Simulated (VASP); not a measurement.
# YN: phonons at the zone centre

YN, Fm-3m (no. 225), 2 atoms in the cell. PBEsol, zone-centre phonons; PAW potentials Y_sv, N (PBE set).

Geometry: relaxed with this functional.

## Input

INCAR:
```
SYSTEM = YN
  PREC = Accurate
  ENCUT = 720
  EDIFF = 1E-8
  ISMEAR = 0
  SIGMA = 0.02
  LREAL = .FALSE.
  LASPH = .TRUE.
  ALGO = Normal
  NELM = 120
  LWAVE = .FALSE.
  LCHARG = .FALSE.
  GGA = PS
  IBRION = 6
  NFREE = 2
  POTIM = 0.015
  NSW = 1
  ISIF = 2
  KPAR = 2
  ADDGRID = .FALSE.
```

KPOINTS:
```
Automatic mesh
0
Gamma
  12 12 12
  0 0 0
```

POSCAR:
```
YN
1.0
    0.0000000000      2.4270561785      2.4270561785
    2.4270561785      0.0000000000      2.4270561785
    2.4270561785      2.4270561785      0.0000000000
Y N
1 1
Direct
    0.0000000000      0.0000000000      0.0000000000
    0.5000000000      0.5000000000      0.5000000000
```

Commands:
```
cat potpaw_PBE.64/Y_sv/POTCAR potpaw_PBE.64/N/POTCAR > POTCAR
mpirun -np 2 vasp_std > vasp.out
```

## Result

- Highest optical mode (cm⁻¹): 173
- Lowest optical mode (cm⁻¹, negative if imaginary): 173

Optical modes at the zone centre:

| cm⁻¹ |
|---|
| 172.6 |
| 172.6 |
| 172.6 |

Limits: the long-range field of polar modes isn't in these frequencies, so the longitudinal modes come out as transverse ones; the cell was relaxed beforehand at a higher cutoff and on a dense mesh; whether these settings would do for relaxing it wasn't tried.

VASP 6.6.1 took 72 s on 2 cores (Intel Xeon 6975P-C (Granite Rapids)), a shared host.
